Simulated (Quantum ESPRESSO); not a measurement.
MnAu under changes of volume

One of the cells (16.827 Å³/atom); the others are scaled copies at fixed shape and fractional positions:

```xyz
2
Lattice="3.1887 0.0000 0.0000 0.0000 3.1887 0.0000 0.0000 0.0000 3.3099" Properties=species:S:1:pos:R:3 pbc="T T T"
Au    0.0000    0.0000    0.0000
Mn    1.5944    1.5944    1.6549
```

The cell comes from a database or a generator and needn't be the stable form of this composition.

| Item | Value |
| --- | --- |
| Program | Quantum ESPRESSO 7.5 |
| Functional | PBEsol |
| Potentials or basis | GBRV 1.5 PBEsol |
| Cutoff | 612 eV |
| Density cutoff | 4898 eV |
| k mesh | 8 × 8 × 8 |
| Occupations | fermi-dirac, width 0.05 eV |
| Spin | collinear spin, ferromagnetic start |
| Starting moments | [0.0, 4.0] μB |

```csv
volume (Å³/atom),energy over the lowest point (meV/atom),pressure (GPa),moment (μB per cell)
15.818,0.00,-1.6,3.98
16.154,5.58,-3.9,4.03
16.491,15.80,-6.0,4.09
16.827,30.11,-7.9,4.14
17.164,48.12,-9.6,4.18
17.500,?,?,?
17.837,93.82,-12.5,4.25
```

Task: What does the run at 17.500 Å³/atom give?

Result: Energy over the lowest point 69.46 meV/atom; pressure -11.1 GPa; moment 4.22 μB per cell.

Worked out: A Birch-Murnaghan fit of order 3 (a polynomial in V^(-2/3)) to the other rows has its minimum at 15.62 Å³/atom, just outside them, with B0 = V·E''(V) = 120 GPa and B' = 4.0 at fixed shape and positions, which overstates the stiffness. It gives 69.45 meV/atom at 17.500 Å³/atom, against the run's 69.46, and -dE/dV = -10.9 GPa, against -11.1. A parabola through the other rows of the moment, of slope 0.104 μB per Å³/atom there, gives 4.22 μB, against the run's 4.22.

Energies are extrapolated to zero smearing.

Cost: 7 timed runs behind this (PBEsol single point; inputs of 2 atoms) took 33 to 42 s of wall time each (median 35 s), on 2 MPI ranks of Arm Neoverse V2. Launch command: `OMP_NUM_THREADS=1 mpirun -n 2 pw.x -nk 2 -in pw.in > pw.out`. The hosts were shared with other jobs, which can slow a run.
